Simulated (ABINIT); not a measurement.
HfN, 2 atoms in the cell. The structure is cubic, space group Fm-3m (No. 225). The conventional cell has a = 4.498 Å, b = 4.498 Å, c = 4.498 Å, α = 90.00°, β = 90.00°, γ = 90.00°. Hf (site symmetry m-3m) is surrounded by 6 N at 2.25 Å. N (site symmetry m-3m) has 6 Hf at 2.25 Å as nearest neighbours.  The cell isn't the ideal one: cell relaxed.

```yaml
Program: ABINIT 10.8.3 (patched build)
Task: single point
Functional: PBEsol
Potentials_or_basis: PseudoDojo NC SR PBEsol v0.4.1 standard
Cutoff: 1143 eV
k_mesh: 8 × 8 × 8
Occupations: fermi-dirac, width 0.05 eV
Spin: no spin polarisation
```

Potentials or basis: PseudoDojo NC SR PBEsol v0.4.1 standard.

Run with:

```console
$ abinit run.abi > log 2>&1
```

Hardware: 1 thread of Arm Neoverse V1, with other jobs on the host.

Estimate the wall time of this run.

Wall time 25 s on 1 thread of Arm Neoverse V1, on a shared host, peak memory 0.07 GiB. Counts: scf iterations 9, mpi ranks 1, k points 29, bands 13, plane waves 2006.
